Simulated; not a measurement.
# CrB2 (P6/mmm): further runs

Aim: see how the results for CrB2 move with the level of theory and the settings. Levels: RPBE, PBE. Tasks: single point, equation of state, band structure.

Everything below comes from runs of the program. Logs are shortened: lines on timing, memory, paths and dates and some standing lists are left out, and cuts for length are marked.

### Step 1. Starting point

It takes space group P6/mmm (No. 191, hexagonal). Conventional cell: a = 2.970 Å, b = 2.970 Å, c = 3.070 Å, α = 90.00°, β = 90.00°, γ = 120.00°. Around Cr (site symmetry 6/mmm) lie 12 B at 2.30 Å. B (site symmetry -6m2) is surrounded by 3 B at 1.71 Å.

### Step 2. Single point, RPBE, collinear spin, ferromagnetic start, 7.35 Å³/atom (volume scaled by 0.94)

The input, input.yaml:

```yaml
crystal:
  lattice:
    - [2.9093707429, 0.0, 0.0]
    - [-1.4546853714, 2.5195889723, 0.0]
    - [0.0, 0.0, 3.0073293538]
  atoms:
    - { symbol: Cr, position: [0.0, 0.0, 0.0], spin: 3.0 }
    - { symbol: B, position: [0.6666666667, 0.3333333333, 0.5] }
    - { symbol: B, position: [0.3333333333, 0.6666666667, 0.5] }
hamiltonian:
  xc: rpbe
  pseudopotentials: { kind: paw }
magnetization:
  spin_polarized: true
kpoints:
  mp_grid: { grid: [10, 10, 9] }
scf:
  occupations: { method: fermi_dirac, width: 0.05 }
output:
  forces: true
  stress: true
  eigenvalues: true
```

Potentials or basis: built-in PAW.

Launch:

```console
$ dft run input.yaml --threads 2 --pin off --max-ram 5632MiB --backend cpu --events-out ev --progress --plain --runs-dir out
```

Output:

```text
Warning: RAYON_NUM_THREADS=2 ignored (pool sized by the plan → 2); use --threads N
Engine: dft, x86_64-unknown-linux-gnu
Pseudopotentials: kind: paw
Pseudopotential: Cr, paw, valence charge 14, recommended cutoff 420 eV (normal), Cr.paw
Pseudopotential: B, paw, valence charge 3, recommended cutoff 420 eV (normal), B.paw
Functional definition: RPBE
  parameter kappa = 0.804
  parameter beta = 0.06672455060314922
  exchange = rpbe_x(kappa = kappa, mu = beta*pi^2/3)
  correlation = pbe_c(beta = beta)
Crystal: 3 atoms, lattice volume = 22.045 Å³
Basis set: ecut = 420 eV, 407 PW (Γ), exchange–correlation on 40×40×48 points (8 copies of the dense FFT grid, shifted against one another)
Bands: 16, of which v1, the nominal top of the filled ones, is band 10 counted from 1 (9 counted from 0)
Symmetry: 24 space group operations
Space group: P6/mmm (ITA 191), of the structure as read, at distance tolerance 2.8e-5 Å
Magnetic group: BNS 191.233 (UNI 1463), of the structure as read, at distance tolerance 2.8e-5 Å
k-points: 70 of 900
Non-local potential: Cr, projectors of the file, l = 0: 3, l = 1: 2, l = 2: 3, l = 3: 1
Non-local potential: B, projectors of the file, l = 0: 2, l = 1: 2, l = 2: 1
PAW form: soft (Blöchl's): semilocal exchange-correlation on the pseudo side does not see the compensation charge
PAW frozen core: Cr, regenerated for the run's functional, and the local potential with it (the file was generated under x = pbe(κ = 0.804, μ = 0.2195149727645171), c = pbe(β = 0.06672455060314922))
PAW frozen core: B, regenerated for the run's functional, and the local potential with it (the file was generated under x = pbe(κ = 0.804, μ = 0.2195149727645171), c = pbe(β = 0.06672455060314922))
PAW one-centre angular grid: Cr, 590 points (default); XC on 64 Gauss nodes
PAW one-centre angular grid: B, 110 points (default); XC on 64 Gauss nodes
Initial density: superposition of atomic densities (chi_scale 0.1, normalization cell)
Starting moments: Σ|m| = 3 μB on 1 of 3 sites
Initial wavefunctions: pseudopotential atomic-orbital guess
Functional: x = rpbe, c = pbe(β = 0.06672455060314922)
SCF iter   1: F=—  HF=-3703.608551 eV  |F-HF|=—  |Δ(HF+E_count)|=         —  Δρ=2.73e-1 (↑2.73e-1 ↓7.09e-2)  dr2=2.24e1  dr2_m=4.08e0  M=0.518 μB ∫|m|=0.541 μB  β_m=0.30  ethr=3.10e-3  ⟨swp⟩=4.2  Hψ=9761  notcnv=0
Mixer restart at iter 1: flushing history
preconditioner: auto → none  [metal: Δε(μ)=0.020 eV  Ē_g=11.571 eV  σ=0.050 eV  W_gap=0.10  n_scr=8 (ndim 8)  ℏωp=27.4 eV  f_vac=0.000  D(μ)=1.77/eV (n_scr^D=20)  sad-step TF]
SCF iter   2: F=—  HF=-3699.003400 eV  |F-HF|=—  |Δ(HF+E_count)|=    4.61e0  Δρ=1.40e-1 (↑1.40e-1 ↓5.23e-2)  dr2=6.26e0  dr2_m=1.32e0  M=0.767 μB ∫|m|=0.784 μB  β_m=0.45  ethr=3.10e-3  ⟨swp⟩=3.0  Hψ=6027  notcnv=0  defer=71
SCF iter   3: F=—  HF=-3696.725981 eV  |F-HF|=—  |Δ(HF+E_count)|=    2.28e0  Δρ=3.12e-2 (↑3.12e-2 ↓1.42e-2)  dr2=1.44e-1  dr2_m=3.56e-2  M=1.231 μB ∫|m|=1.293 μB  β_m=0.54  ethr=3.10e-3  ⟨swp⟩=3.1  Hψ=5279  notcnv=0  defer=64
SCF iter   4: F=—  HF=-3697.062190 eV  |F-HF|=—  |Δ(HF+E_count)|=   3.36e-1  Δρ=1.24e-2 (↑1.08e-2 ↓1.24e-2)  dr2=8.47e-2  dr2_m=5.67e-3  M=1.188 μB ∫|m|=1.265 μB  β_m=0.54  ethr=7.21e-4  ⟨swp⟩=2.0  Hψ=5361  notcnv=0  defer=86
SCF iter   5: F=—  HF=-3697.155916 eV  |F-HF|=—  |Δ(HF+E_count)|=   9.37e-2  Δρ=9.00e-3 (↑6.27e-3 ↓9.00e-3)  dr2=4.97e-3  dr2_m=1.10e-2  M=1.134 μB ∫|m|=1.203 μB  β_m=0.77  ethr=4.24e-4  ⟨swp⟩=3.0  Hψ=4172  notcnv=0  defer=87
SCF iter   6: F=—  HF=-3697.184578 eV  |F-HF|=—  |Δ(HF+E_count)|=   2.87e-2  Δρ=3.62e-3 (↑1.34e-3 ↓3.62e-3)  dr2=1.99e-3  dr2_m=1.05e-3  M=1.061 μB ∫|m|=1.117 μB  β_m=0.71  ethr=2.48e-5  ⟨swp⟩=2.2  Hψ=5004  notcnv=0  defer=93
SCF iter   7: F=—  HF=-3697.184482 eV  |F-HF|=—  |Δ(HF+E_count)|=   9.63e-5  Δρ=2.27e-3 (↑2.27e-3 ↓1.79e-3)  dr2=6.65e-5  dr2_m=8.12e-4  M=1.041 μB ∫|m|=1.091 μB  β_m=0.85  ethr=9.97e-6  ⟨swp⟩=2.5  Hψ=3571  notcnv=0  defer=93
SCF iter   8: F=—  HF=-3697.184443 eV  |F-HF|=—  |Δ(HF+E_count)|=   3.89e-5  Δρ=2.57e-4 (↑1.68e-4 ↓2.57e-4)  dr2=4.61e-6  dr2_m=7.68e-6  M=1.022 μB ∫|m|=1.066 μB  β_m=0.87  ethr=3.33e-7  ⟨swp⟩=2.0  Hψ=3400  notcnv=0  defer=93
SCF iter   9: F=—  HF=-3697.184445 eV  |F-HF|=—  |Δ(HF+E_count)|=   1.75e-6  Δρ=1.56e-4 (↑5.88e-5 ↓1.56e-4)  dr2=2.90e-6  dr2_m=2.13e-6  M=1.021 μB ∫|m|=1.064 μB  β_m=0.94  ethr=2.31e-8  ⟨swp⟩=2.5  Hψ=3568  notcnv=0  defer=93
SCF iter  10: F=—  HF=-3697.184445 eV  |F-HF|=—  |Δ(HF+E_count)|=   1.34e-8  Δρ=3.43e-5 (↑2.02e-5 ↓3.43e-5)  dr2=5.41e-7  dr2_m=2.25e-8  M=1.019 μB ∫|m|=1.062 μB  β_m=0.78  ethr=1.45e-8  ⟨swp⟩=2.2  Hψ=3393  notcnv=0  defer=93
SCF iter  11: F=—  HF=-3697.184445 eV  |F-HF|=—  |Δ(HF+E_count)|=   4.85e-8  Δρ=1.12e-5 (↑1.12e-5 ↓1.03e-5)  dr2=2.75e-9  dr2_m=2.19e-8  M=1.019 μB ∫|m|=1.062 μB  β_m=0.88  ethr=2.70e-9  ⟨swp⟩=2.6  Hψ=3473  notcnv=0  defer=93
SCF iter  12: F=-3697.184445 eV  HF=-3697.184445 eV  |F-HF|=6.30e-9  |Δ(HF+E_count)|=   4.69e-9  Δρ=3.17e-6 (↑3.17e-6 ↓1.82e-6)  dr2=7.01e-9  dr2_m=1.09e-10  M=1.019 μB ∫|m|=1.062 μB  ethr=1.38e-11  ⟨swp⟩=3.7  Hψ=8387  notcnv=0
SCF 1 converged in 12 iterations: F = -3697.184445 eV  dr2 = 7.01e-9
SCF converged after 12 iterations
Magnetization: 1.0192 μB (10.5096 up, 9.4904 down)
Absolute magnetization: 1.0624 μB (∫|ρ↑−ρ↓|, with the PAW one-centre terms)
Spin contamination: 0.0136 ħ² per cell (⟨S²⟩ above its minimum at these occupations)
Per-site moments (μB) at R_I (Å): [(0.943992442937136, 0.9299553216654335), (-0.00553221540201698, 0.692886967393308), (-0.005532215402016915, 0.692886967393308)]
Free energy (F): -3697.184445 eV
Harris-Foulkes:  -3697.184445 eV  (|F-HF|=6.30e-9)
Internal energy: -3697.169305 eV  (E = F + TS)
E sigma→0 (E₀):  -3697.176875 eV
Entropy (-TS):   -0.015140 eV (-5.047 meV/atom)
Fermi energy:    17.808725 eV
--- Per-component energies (eV) ---
  E_band       = -116.978160
  E_kinetic    = 449.993872
  E_local      = -1409.431583  (includes V_loc(G=0)·N_el)
  E_nonlocal   = 100.936120
  E_hartree    = 623.101220
  E_xc         = -207.578917
  E_vxc        = -259.032870  (∫ρ·V_xc dr)
  E_paw        = -1360.100464  (= ΣΔE_a)
  E_vpaw       = -245.642783  (= ΣTr[D̂ρ^β])
  E_aug_tail   = 0.000382  (compensation charges beyond the density's cutoff)
  E_ewald      = -1894.018008
  E_core_change = -0.071926  (= ΣΔE_core)
  E_smearing   = -0.015140  (= −TS)
  E_closure    = -0.000000  (closes the sum)
  Σ components = -3697.184445   (vs F -3697.184445, Δ=0.00e0)
--- Forces (eV/Å), atoms counted from 1 ---
  atom   1  Cr    -0.00000000     0.00000000     0.00000000
  atom   2  B      0.00000000     0.00000000     0.00000000
  atom   3  B     -0.00000000    -0.00000000     0.00000000
  max |Σ_I F_I| component: 1.30e-16 eV/Å
--- Stress (GPa, compression-positive) ---
       20.721132      -0.000000       0.000000
       -0.000000      20.721132      -0.000000
        0.000000      -0.000000      13.543426
  P = ⅓ Tr σ = 18.3286 GPa (183.286 kbar)
--- Band table (eV; the first three rows and the last of 140) ---
  k-point 0 ↑: bands = ["-54.8995", "-26.2430", "-26.0940", "-26.0940", "2.4869", "13.7086", "13.7086", "13.8212", "14.8452", "17.4632", "17.4632", "20.0746", "20.0746", "23.2145", "23.2145", "25.4502"]
  k-point 1 ↑: bands = ["-54.8984", "-26.2577", "-26.0928", "-26.0928", "2.6678", "12.8377", "13.8516", "13.8516", "15.4731", "17.1760", "17.1760", "19.8129", "19.8129", "23.7335", "23.7335", "25.3219"]
  k-point 2 ↑: bands = ["-54.8956", "-26.2947", "-26.0896", "-26.0896", "3.1852", "11.2587", "14.2731", "14.2731", "16.2021", "16.5834", "16.5834", "19.0995", "19.0995", "24.9786", "24.9786", "25.0370"]
  k-point 69 ↓: bands = ["-53.7745", "-25.2682", "-25.2267", "-25.0752", "7.7264", "8.7729", "10.7908", "13.0983", "13.5214", "19.3870", "20.0180", "20.4784", "20.9656", "21.5289", "24.2269", "29.1210"]
```

Wall time 3 s (2 threads of Intel Xeon at 2.70GHz, shared host); peak memory 0.35 GiB.

Results:

- Free energy: -3697.1844 eV
- Pressure: 18.3 GPa
- Band gap on the k mesh: none (metal or under the smearing width)
- Net moment: 1.02 μB per cell
- Absolute moment: 1.06 μB per cell
- Site moments: Cr +0.94; B -0.01 μB

Caveat: a cell with one magnetic atom can't hold antiferromagnetic order, which such compounds often take; the PAW data sets come from PBE, with cores solved anew for the run's functional, which leaves a small shift of forces and pressure.

### Step 3. Single point, RPBE, collinear spin, ferromagnetic start, 7.50 Å³/atom (volume scaled by 0.96)

input.yaml: that of step 2 with these lines changed.

```diff
@@ -2,5 +2,5 @@
   lattice:
-    - [2.9093707429, 0.0, 0.0]
-    - [-1.4546853714, 2.5195889723, 0.0]
-    - [0.0, 0.0, 3.0073293538]
+    - [2.9298599443, 0.0, 0.0]
+    - [-1.4649299722, 2.5373331413, 0.0]
+    - [0.0, 0.0, 3.0285084273]
   atoms:
```

Potentials or basis: built-in PAW.

Launch:

```console
$ dft run input.yaml --threads 2 --pin off --max-ram 5632MiB --backend cpu --events-out ev --progress --plain --runs-dir out
```

It took 3 s on 2 threads of Intel Xeon at 2.70GHz, shared host; peak memory 0.36 GiB.

Results (log left out):

| Item | Value |
| --- | --- |
| Free energy | -3697.2286 eV |
| Pressure | 12.0 GPa |
| Band gap on the k mesh | none (metal or under the smearing width) |
| Net moment | 1.12 μB per cell |
| Absolute moment | 1.18 μB per cell |
| Site moments | Cr +1.05; B -0.01 μB |

Caveat: a cell with one magnetic atom can't hold antiferromagnetic order, which such compounds often take; the PAW data sets come from PBE, with cores solved anew for the run's functional, which leaves a small shift of forces and pressure.

### Step 4. Single point, RPBE, collinear spin, ferromagnetic start, 7.66 Å³/atom (volume scaled by 0.98)

input.yaml: that of step 3 with these lines changed.

```diff
@@ -2,5 +2,5 @@
   lattice:
-    - [2.9298599443, 0.0, 0.0]
-    - [-1.4649299722, 2.5373331413, 0.0]
-    - [0.0, 0.0, 3.0285084273]
+    - [2.9500665135, 0.0, 0.0]
+    - [-1.4750332567, 2.5548325435, 0.0]
+    - [0.0, 0.0, 3.0493953523]
   atoms:
```

Launch:

```console
$ dft run input.yaml --threads 2 --pin off --max-ram 5632MiB --backend cpu --events-out ev --progress --plain --runs-dir out
```

Wall time 2.9 s (2 threads of Intel Xeon at 2.70GHz, shared host); peak memory 0.36 GiB.

Results (log left out):

```
Free energy            : -3697.2554 eV
Pressure               : 6.4 GPa
Band gap on the k mesh : none (metal or under the smearing width)
Net moment             : 1.23 μB per cell
Absolute moment        : 1.32 μB per cell
Site moments           : Cr +1.16; B -0.01 μB
```

Caveat: a cell with one magnetic atom can't hold antiferromagnetic order, which such compounds often take; the PAW data sets come from PBE, with cores solved anew for the run's functional, which leaves a small shift of forces and pressure.

### Step 5. Single point, RPBE, collinear spin, ferromagnetic start, 7.82 Å³/atom

input.yaml: that of step 4 with these lines changed.

```diff
@@ -2,5 +2,5 @@
   lattice:
-    - [2.9500665135, 0.0, 0.0]
-    - [-1.4750332567, 2.5548325435, 0.0]
-    - [0.0, 0.0, 3.0493953523]
+    - [2.97, 0.0, 0.0]
+    - [-1.485, 2.5720954492, 0.0]
+    - [0.0, 0.0, 3.07]
   atoms:
@@ -22 +22,5 @@
   eigenvalues: true
+  write_density: true
+  write_potential: true
+  elf: true
+  volumetric_format: npy
```

Launch:

```console
$ dft run input.yaml --threads 2 --pin off --max-ram 5632MiB --backend cpu --events-out ev --progress --plain --runs-dir out
```

It took 3.6 s on 2 threads of Intel Xeon at 2.70GHz, shared host; peak memory 0.37 GiB.

The run converged. Its results:

```yaml
Free_energy: -3697.2665 eV
Pressure: 1.3 GPa
Band_gap_on_the_k_mesh: none (metal or under the smearing width)
Net_moment: 1.33 μB per cell
Absolute_moment: 1.44 μB per cell
Site_moments: Cr +1.27; B -0.02 μB
```

Caveat: a cell with one magnetic atom can't hold antiferromagnetic order, which such compounds often take; the PAW data sets come from PBE, with cores solved anew for the run's functional, which leaves a small shift of forces and pressure.

### Step 6. Single point, RPBE, collinear spin, ferromagnetic start, 7.97 Å³/atom (volume scaled by 1.02)

input.yaml: that of step 5 with these lines changed.

```diff
@@ -2,5 +2,5 @@
   lattice:
-    - [2.97, 0.0, 0.0]
-    - [-1.485, 2.5720954492, 0.0]
-    - [0.0, 0.0, 3.07]
+    - [2.9896694474, 0.0, 0.0]
+    - [-1.4948347237, 2.5891296903, 0.0]
+    - [0.0, 0.0, 3.0903317183]
   atoms:
@@ -22,5 +22 @@
   eigenvalues: true
-  write_density: true
-  write_potential: true
-  elf: true
-  volumetric_format: npy
```

Potentials or basis: built-in PAW.

Launch:

```console
$ dft run input.yaml --threads 2 --pin off --max-ram 5632MiB --backend cpu --events-out ev --progress --plain --runs-dir out
```

Run time: 3.4 s. Hardware: 2 threads of Intel Xeon at 2.70GHz, shared host; peak memory 0.36 GiB.

It converged, with:

| Property | Result |
| --- | --- |
| Free energy | -3697.2638 eV |
| Pressure | -3.0 GPa |
| Band gap on the k mesh | none (metal or under the smearing width) |
| Net moment | 1.44 μB per cell |
| Absolute moment | 1.58 μB per cell |
| Site moments | Cr +1.38; B -0.02 μB |

Caveat: a cell with one magnetic atom can't hold antiferromagnetic order, which such compounds often take; the PAW data sets come from PBE, with cores solved anew for the run's functional, which leaves a small shift of forces and pressure.

### Step 7. Single point, RPBE, collinear spin, ferromagnetic start, 8.13 Å³/atom (volume scaled by 1.04)

input.yaml: that of step 6 with these lines changed.

```diff
@@ -2,5 +2,5 @@
   lattice:
-    - [2.9896694474, 0.0, 0.0]
-    - [-1.4948347237, 2.5891296903, 0.0]
-    - [0.0, 0.0, 3.0903317183]
+    - [3.0090834293, 0.0, 0.0]
+    - [-1.5045417147, 2.6059426919, 0.0]
+    - [0.0, 0.0, 3.1103993697]
   atoms:
```

Launch:

```console
$ dft run input.yaml --threads 2 --pin off --max-ram 5632MiB --backend cpu --events-out ev --progress --plain --runs-dir out
```

It took 6.9 s on 2 threads of Intel Xeon at 2.70GHz, shared host; peak memory 0.46 GiB.

The run converged. Its results:

| Property | Result |
| --- | --- |
| Free energy | -3697.2506 eV |
| Pressure | -6.3 GPa |
| Band gap on the k mesh | none (metal or under the smearing width) |
| Net moment | 1.62 μB per cell |
| Absolute moment | 1.79 μB per cell |
| Site moments | Cr +1.56; B -0.02 μB |

Caveat: a cell with one magnetic atom can't hold antiferromagnetic order, which such compounds often take; the PAW data sets come from PBE, with cores solved anew for the run's functional, which leaves a small shift of forces and pressure.

### Step 8. Single point, RPBE, collinear spin, ferromagnetic start, 8.29 Å³/atom (volume scaled by 1.06)

input.yaml: that of step 7 with these lines changed.

```diff
@@ -2,5 +2,5 @@
   lattice:
-    - [3.0090834293, 0.0, 0.0]
-    - [-1.5045417147, 2.6059426919, 0.0]
-    - [0.0, 0.0, 3.1103993697]
+    - [3.0282500826, 0.0, 0.0]
+    - [-1.5141250413, 2.6225415005, 0.0]
+    - [0.0, 0.0, 3.1302113648]
   atoms:
@@ -22 +22,5 @@
   eigenvalues: true
+  write_density: true
+  write_potential: true
+  elf: true
+  volumetric_format: npy
```

Launch:

```console
$ dft run input.yaml --threads 2 --pin off --max-ram 5632MiB --backend cpu --events-out ev --progress --plain --runs-dir out
```

It took 7.2 s on 2 threads of Intel Xeon at 2.70GHz, shared host; peak memory 0.47 GiB.

It converged, with:

- Free energy: -3697.2267 eV
- Pressure: -9.9 GPa
- Band gap on the k mesh: none (metal or under the smearing width)
- Net moment: 1.71 μB per cell
- Absolute moment: 1.90 μB per cell
- Site moments: Cr +1.66; B -0.03 μB

Caveat: a cell with one magnetic atom can't hold antiferromagnetic order, which such compounds often take; the PAW data sets come from PBE, with cores solved anew for the run's functional, which leaves a small shift of forces and pressure.

### Step 9. Equation of state, RPBE, collinear spin, ferromagnetic start

Potentials or basis: built-in PAW.

This step only gathers the single runs of the series.

Results:

```yaml
Equilibrium_volume: 7.87 Å³/atom
Bulk_modulus_at_fixed_shape_and_positions: 218 GPa
Pressure_derivative_of_the_bulk_modulus: 6.4
```

Energy against volume, from the lowest point:
```tsv
volume (Å³/atom)	energy (meV/atom)
7.348	27.37
7.505	12.64
7.661	3.73
7.817	0.00
7.974	0.92
8.130	5.33
8.286	13.27
```

Caveat: the potentials were made for another functional, which shifts forces and pressure; the cell was scaled at fixed shape and fractional positions, which overstates the stiffness of a crystal with free parameters, most of all of layers and chains.

(Part 1 of 2 ends here.)
